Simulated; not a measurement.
# ZrSeS (P3m1): notebook

Aim: see how the results for ZrSeS move with the level of theory and the settings. Levels: LDA, PBEsol. Tasks: band structure.

Everything below comes from runs of the program. Logs are shortened: lines on timing, memory, paths and dates and some standing lists are left out, and cuts for length are marked.

**1. The crystal as given**

It takes space group P3m1 (No. 156, trigonal). The conventional cell has a = 3.750 Å, b = 3.750 Å, c = 6.235 Å, α = 90.00°, β = 90.00°, γ = 120.00°. Zr (site symmetry 3m) has 3 S at 2.57 Å and 3 Se at 2.70 Å as nearest neighbours. Se (site symmetry 3m) has 3 Zr at 2.70 Å as nearest neighbours. S (site symmetry 3m) is surrounded by 3 Zr at 2.57 Å.

The cell comes from a database or a generator and needn't be the stable form of this composition.

**2. Band structure, LDA**

input.yaml

```yaml
crystal:
  lattice:
    - [3.7500238339, 0.0, 0.0]
    - [-1.8750119169, 3.2476159049, 0.0]
    - [0.0, 0.0, 6.2348208942]
  atoms:
    - { symbol: Zr, position: [0.0, 0.0, 0.01250955] }
    - { symbol: Se, position: [0.6666666667, 0.3333333333, 0.75337843] }
    - { symbol: S, position: [0.3333333333, 0.6666666667, 0.23411203] }
hamiltonian:
  xc: lda
  pseudopotentials: { kind: paw }
kpoints:
  mp_grid: { grid: [8, 8, 5] }
  band_path:
    path:
      - [[0.0, 0.0, 0.0], [0.5, 0.0, 0.0], [0.3333333333, 0.3333333333, 0.0], [0.0, 0.0, 0.0], [0.0, 0.0, 0.5], [0.5, 0.0, 0.5], [0.3333333333, 0.3333333333, 0.5], [0.0, 0.0, 0.5]]
      - [[0.5, 0.0, 0.5], [0.5, 0.0, 0.0]]
      - [[0.3333333333, 0.3333333333, 0.0], [0.3333333333, 0.3333333333, 0.5]]
    npoints: 14
scf:
  occupations: { method: fermi_dirac, width: 0.05 }
  n_extra_bands: 7
output:
  forces: true
  stress: true
  eigenvalues: true
  fatbands: true
```

Potentials or basis: built-in PAW.

The run is started by

```bash
dft run input.yaml --threads 2 --pin off --max-ram 5632MiB --backend cpu --events-out ev --progress --plain --runs-dir out
```

The log of the run:

```text
Warning: RAYON_NUM_THREADS=2 ignored (pool sized by the plan → 2); use --threads N
scf.n_extra_bands = 7 over 17 filled bands (N_el = 34.0): the run solves 24 bands
Engine: dft, x86_64-unknown-linux-gnu
Pseudopotentials: kind: paw
Pseudopotential: Zr, paw, valence charge 12, recommended cutoff 420 eV (normal), Zr.paw
Pseudopotential: Se, paw, valence charge 16, recommended cutoff 420 eV (normal), Se.paw
Pseudopotential: S, paw, valence charge 6, recommended cutoff 420 eV (normal), S.paw
Functional definition: SPW92
  exchange = slater_x
  correlation = pw_c
Crystal: 3 atoms, lattice volume = 75.932 Å³
Basis set: ecut = 420 eV, 1521 PW (Γ)
Bands: 24, of which v1, the nominal top of the filled ones, is band 17 counted from 1 (16 counted from 0)
Symmetry: 6 space group operations
Space group: P3m1 (ITA 156), of the structure as read, at distance tolerance 4.2e-5 Å
k-points: 40 of 320 (time reversal used)
Non-local potential: Zr, projectors of the file, l = 0: 3, l = 1: 2, l = 2: 2, l = 3: 2
Non-local potential: Se, projectors of the file, l = 0: 2, l = 1: 2, l = 2: 3, l = 3: 1
Non-local potential: S, projectors of the file, l = 0: 2, l = 1: 2, l = 2: 2
PAW form: soft (Blöchl's): semilocal exchange-correlation on the pseudo side does not see the compensation charge
PAW frozen core: Zr, regenerated for the run's functional, and the local potential with it (the file was generated under x = pbe(κ = 0.804, μ = 0.2195149727645171), c = pbe(β = 0.06672455060314922))
PAW frozen core: Se, regenerated for the run's functional, and the local potential with it (the file was generated under x = pbe(κ = 0.804, μ = 0.2195149727645171), c = pbe(β = 0.06672455060314922))
PAW frozen core: S, regenerated for the run's functional, and the local potential with it (the file was generated under x = pbe(κ = 0.804, μ = 0.2195149727645171), c = pbe(β = 0.06672455060314922))
PAW one-centre angular grid: Zr, 590 points (default); XC on 64 Gauss nodes
PAW one-centre angular grid: Se, 590 points (default); XC on 64 Gauss nodes
PAW one-centre angular grid: S, 110 points (default); XC on 64 Gauss nodes
Initial density: superposition of atomic densities (neutral atoms: chi_scale 0, normalization atom), corrected by the library's trained network
Initial wavefunctions: pseudopotential atomic-orbital guess
Functional: x = slater, c = lda
SCF iter   1: F=—  HF=-10334.567863 eV  |F-HF|=—  |Δ(HF+E_count)|=         —  Δρ=5.80e-3  dr2=3.34e-2  ethr=1.77e-3  ⟨swp⟩=5.7  Hψ=4593  notcnv=0  defer=11
preconditioner: auto → Resta (q_TF=auto, 2.386 Å⁻¹)  ε∞=4.6  [insulator: Δε(μ)=0.590 eV  Ē_g=9.031 eV  σ=0.050 eV  W_gap=0.99  n_scr=22 (ndim 8)  ℏωp=17.0 eV  f_vac=0.070  D(μ)=0.00/eV (n_scr^D=0)  ε∞_Penn≈4.6]
SCF iter   2: F=—  HF=-10334.561393 eV  |F-HF|=—  |Δ(HF+E_count)|=   6.47e-3  Δρ=2.71e-3  dr2=2.86e-3  ethr=9.83e-5  ⟨swp⟩=2.0  Hψ=1400  notcnv=0  defer=40
SCF iter   3: F=—  HF=-10334.560970 eV  |F-HF|=—  |Δ(HF+E_count)|=   4.24e-4  Δρ=1.15e-3  dr2=6.97e-4  ethr=8.41e-6  ⟨swp⟩=1.0  Hψ=895  notcnv=0  defer=40
SCF iter   4: F=—  HF=-10334.560907 eV  |F-HF|=—  |Δ(HF+E_count)|=   6.25e-5  Δρ=1.99e-4  dr2=5.26e-5  ethr=2.05e-6  ⟨swp⟩=2.0  Hψ=1206  notcnv=0  defer=40
SCF iter   5: F=—  HF=-10334.560910 eV  |F-HF|=—  |Δ(HF+E_count)|=   2.75e-6  Δρ=7.14e-5  dr2=6.70e-6  ethr=1.55e-7  ⟨swp⟩=2.0  Hψ=1535  notcnv=0  defer=40
SCF iter   6: F=—  HF=-10334.560910 eV  |F-HF|=—  |Δ(HF+E_count)|=   4.48e-8  Δρ=2.63e-5  dr2=6.72e-7  ethr=1.97e-8  ⟨swp⟩=2.0  Hψ=1535  notcnv=0  defer=40
SCF iter   7: F=-10334.560910 eV  HF=-10334.560910 eV  |F-HF|=2.45e-8  |Δ(HF+E_count)|=   3.02e-7  Δρ=6.77e-6  dr2=5.31e-8  ethr=2.94e-10  ⟨swp⟩=8.4  Hψ=3969  notcnv=0
SCF 1 converged in 7 iterations: F = -10334.560910 eV  dr2 = 5.31e-8
NSCF: frozen V_eff on 129 k-points
SCF converged after 7 iterations
Free energy (F): -10334.560910 eV
Harris-Foulkes:  -10334.560910 eV  (|F-HF|=2.45e-8)
Internal energy: -10334.560836 eV  (E = F + TS)
E sigma→0 (E₀):  -10334.560873 eV
Entropy (-TS):   -0.000074 eV (-0.025 meV/atom)
Fermi energy:    7.424825 eV
--- Per-component energies (eV) ---
  E_band       = -563.988790
  E_kinetic    = 558.218000
  E_local      = -4029.925487  (includes V_loc(G=0)·N_el)
  E_nonlocal   = -477.862861
  E_hartree    = 1818.356284
  E_xc         = -360.448926
  E_vxc        = -376.950073  (∫ρ·V_xc dr)
  E_paw        = -5243.973238  (= ΣΔE_a)
  E_vpaw       = 125.813446  (= ΣTr[D̂ρ^β])
  E_aug_tail   = -0.000572  (compensation charges beyond the density's cutoff)
  E_ewald      = -2601.664997
  E_core_change = 2.740961  (= ΣΔE_core)
  E_smearing   = -0.000074  (= −TS)
  E_closure    = -0.000000  (closes the sum)
  Σ components = -10334.560910   (vs F -10334.560910, Δ=0.00e0)
--- Forces (eV/Å), atoms counted from 1 ---
  atom   1  Zr     0.00000000    -0.00000000     0.08013776
  atom   2  Se    -0.00000000     0.00000000     0.25199798
  atom   3  S      0.00000000    -0.00000000    -0.33216704
  max |Σ_I F_I| component: 3.13e-5 eV/Å
--- Stress (GPa, compression-positive) ---
       -4.917742      -0.000000      -0.000000
        0.000000      -4.917742       0.000000
       -0.000000       0.000000      -3.334935
  P = ⅓ Tr σ = -4.3901 GPa (-43.901 kbar)
--- Band table (eV; the first three rows and the last of 40) ---
  k-point 0: bands = ["-42.0253", "-39.6254", "-39.6254", "-39.6182", "-39.6182", "-39.6140", "-20.1214", "-20.0043", "-20.0043", "-5.7840", "-4.5244", "2.6534", "4.2458", "4.2458", "6.9202", "7.1368", "7.1368", "8.3115", "8.3115", "9.0010", "11.7295", "11.7295", "11.8481", "12.5245"]
  k-point 1: bands = ["-42.0253", "-39.6254", "-39.6254", "-39.6182", "-39.6182", "-39.6140", "-20.1215", "-20.0043", "-20.0043", "-5.7294", "-4.6102", "2.8894", "4.2544", "4.2544", "6.3520", "7.1007", "7.1007", "8.3041", "8.3041", "9.1741", "11.8260", "11.8260", "12.2637", "12.7267"]
  k-point 2: bands = ["-42.0253", "-39.6254", "-39.6254", "-39.6182", "-39.6182", "-39.6140", "-20.1217", "-20.0043", "-20.0043", "-5.6204", "-4.7682", "3.4125", "4.2686", "4.2686", "5.4543", "7.0434", "7.0434", "8.2918", "8.2918", "9.3089", "11.9895", "11.9895", "12.6952", "13.5782"]
  k-point 39: bands = ["-42.0107", "-39.6250", "-39.6239", "-39.6182", "-39.6179", "-39.6136", "-20.1773", "-20.1181", "-20.0681", "-4.6775", "-4.5213", "3.1830", "3.5845", "4.1537", "4.8828", "5.1213", "5.4854", "8.7830", "9.5580", "9.7680", "11.6787", "12.5179", "14.1311", "14.7871"]
```

Run time: 14 s. Hardware: 2 threads of AMD EPYC 7R43 (Zen 3), shared host; peak memory 0.46 GiB.

Results:

```
Free energy             : -10334.5609 eV
Pressure                : -4.4 GPa
Largest force           : 0.332 eV/Å
Band gap on the k mesh  : 0.61 eV, indirect (least direct gap 1.17 eV)
Band gap along the path : 0.58 eV, indirect (least direct gap 1.17 eV)
```

Forces in eV/Å, atoms in the order of the input:
```
Zr   0.000  0.000  0.080
Se   0.000  0.000  0.252
S    0.000  0.000 -0.332
```

Stress tensor (GPa, compression positive):
```
-4.92  0.00  0.00
 0.00 -4.92  0.00
 0.00  0.00 -3.33
```

Levels at the corners of the path, in eV from the valence-band top:
```
point  band 15  band 16  band 17  band 18  band 19  band 20
    Γ    -0.22     0.00     0.00     1.17     1.17     1.86
    M    -2.62    -1.87    -1.16     0.75     2.72     2.99
    K    -2.34    -2.04    -1.70     1.81     2.51     2.89
    Γ    -0.22     0.00     0.00     1.17     1.17     1.86
    A    -1.86    -0.10    -0.10     1.15     1.15     2.19
    L    -2.44    -1.02    -0.98     0.58     2.71     2.97
    H    -2.14    -1.95    -1.91     1.86     2.31     2.49
    A    -1.86    -0.10    -0.10     1.15     1.15     2.19
    L    -2.44    -1.02    -0.98     0.58     2.71     2.97
    M    -2.62    -1.87    -1.16     0.75     2.72     2.99
    K    -2.34    -2.04    -1.70     1.81     2.51     2.89
    H    -2.14    -1.95    -1.91     1.86     2.31     2.49
```

Caveat: the PAW data sets come from PBE, with cores solved anew for the run's functional, which leaves a small shift of forces and pressure.

**3. Band structure, PBEsol**

input.yaml, as its differences from that of step 2:

```diff
@@ -10,3 +10,3 @@
 hamiltonian:
-  xc: lda
+  xc: pbesol
   pseudopotentials: { kind: paw }
@@ -27,2 +27,6 @@
   eigenvalues: true
-  fatbands: true
+  fatbands: false
+  write_density: true
+  write_potential: true
+  elf: true
+  volumetric_format: npy
```

Potentials or basis: built-in PAW.

The run is started by

```bash
dft run input.yaml --threads 2 --pin off --max-ram 5632MiB --backend cpu --events-out ev --progress --plain --runs-dir out
```

Wall time 12 s (2 threads of AMD EPYC 7R43 (Zen 3), shared host); peak memory 0.46 GiB.

It converged, with:

| Property | Result |
| --- | --- |
| Free energy | -10442.0909 eV |
| Pressure | -2.4 GPa |
| Largest force | 0.178 eV/Å |
| Band gap on the k mesh | 0.65 eV, indirect (least direct gap 1.22 eV) |
| Band gap along the path | 0.62 eV, indirect (least direct gap 1.22 eV) |

Forces on the atoms (eV/Å):
```
Zr   0.000  0.000  0.089
Se   0.000  0.000  0.089
S    0.000  0.000 -0.178
```

Stress tensor (GPa, compression positive):
```
-3.01  0.00  0.00
 0.00 -3.01  0.00
 0.00  0.00 -1.32
```

Levels at the corners of the path, in eV from the valence-band top:
```
point  band 14  band 15  band 16  band 17  band 18  band 19  band 20  band 21
    Γ    -2.90    -0.22     0.00     0.00     1.22     1.22     1.92     4.61
    M    -2.64    -2.62    -1.86    -1.17     0.79     2.77     3.05     5.20
    K    -3.28    -2.35    -2.04    -1.71     1.86     2.55     2.94     4.35
    Γ    -2.90    -0.22     0.00     0.00     1.22     1.22     1.92     4.61
    A    -2.87    -1.83    -0.10    -0.10     1.20     1.20     2.24     4.90
    L    -2.74    -2.44    -1.03    -0.99     0.62     2.77     3.03     4.82
    H    -3.32    -2.13    -1.96    -1.91     1.91     2.36     2.55     4.84
    A    -2.87    -1.83    -0.10    -0.10     1.20     1.20     2.24     4.90
    L    -2.74    -2.44    -1.03    -0.99     0.62     2.77     3.03     4.82
    M    -2.64    -2.62    -1.86    -1.17     0.79     2.77     3.05     5.20
    K    -3.28    -2.35    -2.04    -1.71     1.86     2.55     2.94     4.35
    H    -3.32    -2.13    -1.96    -1.91     1.91     2.36     2.55     4.84
```

Caveat: this functional lacks dispersion, which binds the layers, so the pressure and a relaxed spacing across them are unreliable; the PAW data sets come from PBE, with cores solved anew for the run's functional, which leaves a small shift of forces and pressure.
